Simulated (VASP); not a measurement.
A calculation with VASP 6.6.1 of ScRu (native input, structure from a POSCAR):

INCAR

```
  PREC = Accurate
  ENCUT = 520
  EDIFF = 1E-7
  ISMEAR = 0
  SIGMA = 0.1
  LREAL = F
  LASPH = T
  NELM = 100
  ALGO = Normal
  ISIF = 2
  LWAVE = F
  LCHARG = F
  GGA = RP
```

Contents of KPOINTS:

```
regular mesh
0
Gamma
  8 8 8
```

Contents of POSCAR:

```
ScRu
1.0
    3.2030000000      0.0000000000      0.0000000000
    0.0000000000      3.2030000000      0.0000000000
    0.0000000000      0.0000000000      3.2030000000
Ru Sc
1 1
Direct
    0.0000000000      0.0000000000      0.0000000000
    0.5000000000      0.5000000000      0.5000000000
```

Potentials or basis: VASP PAW PBE potentials, release 64 (Ru_pv, Sc_sv).

Run with:

```sh
$ cat potpaw_PBE.64/Ru_pv/POTCAR potpaw_PBE.64/Sc_sv/POTCAR > POTCAR
$ mpirun -np 1 vasp_std > vasp.out
```

Question: Write the same calculation in another form: ASE script, structure from a P1 CIF.

Answer: As run:

run.py

```python
from ase.calculators.vasp import Vasp
from ase.dft.bandgap import bandgap
from ase.io import read

atoms = read('ScRu.cif')
calc = Vasp(
    directory='calc',
    xc='rpbe',
    pp='PBE',
    setups='materialsproject',
    prec='Accurate',
    encut=520,
    ediff=1e-07,
    ismear=0,
    sigma=0.1,
    lreal=False,
    lasph=True,
    nelm=80,
    algo='Normal',
    isif=2,
    lwave=False,
    lcharg=False,
    kpts=[8, 8, 8],
    gamma=True,
)
atoms.calc = calc

print('energy (eV):', atoms.get_potential_energy())
print('free energy (eV):', atoms.get_potential_energy(force_consistent=True))
print('forces (eV/A):')
print(atoms.get_forces())
print('stress (eV/A^3, Voigt):', atoms.get_stress())
print('Fermi level (eV):', calc.get_fermi_level())
gap, top, bottom = bandgap(calc)
print('band gap (eV):', gap, 'from (spin, k, band)', top, 'to', bottom)
```

File ScRu.cif:

```cif
data_ScRu
_cell_length_a 3.20300000
_cell_length_b 3.20300000
_cell_length_c 3.20300000
_cell_angle_alpha 90.00000000
_cell_angle_beta 90.00000000
_cell_angle_gamma 90.00000000
_space_group_name_H-M_alt 'P1'
_space_group_name_Hall 'P 1'
_space_group_IT_number 1
loop_
_space_group_symop_operation_xyz
'x,y,z'
loop_
_atom_site_label
_atom_site_type_symbol
_atom_site_symmetry_multiplicity
_atom_site_Wyckoff_symbol
_atom_site_fract_x
_atom_site_fract_y
_atom_site_fract_z
_atom_site_occupancy
Ru1 Ru 1 a 0.0000000000 0.0000000000 0.0000000000 1
Sc1 Sc 1 a 0.5000000000 0.5000000000 0.5000000000 1
```

Potentials or basis: VASP PAW PBE potentials, release 64 (Ru_pv, Sc_sv).

Command:

```bash
$ python run.py
```

Both were run:

|  | native input, structure from a POSCAR | ASE script, structure from a P1 CIF |
| --- | --- | --- |
| Pressure | 4.8 GPa | 4.8 GPa |
| Band gap on the k mesh | none (metal or under the smearing width) | none (metal or under the smearing width) |

Keys that steer only the numerical path or the files written may differ.

Caveat: the PAW data sets were made with another functional, which shifts forces and pressure a little.

Timing: of two timed runs behind this (RPBE single point; inputs of 2 atoms), the shorter took 20 s of wall time and the longer 24 s, on one MPI rank of AMD EPYC 7R13 (Zen 3). The hosts were shared with other jobs, which can slow a run.
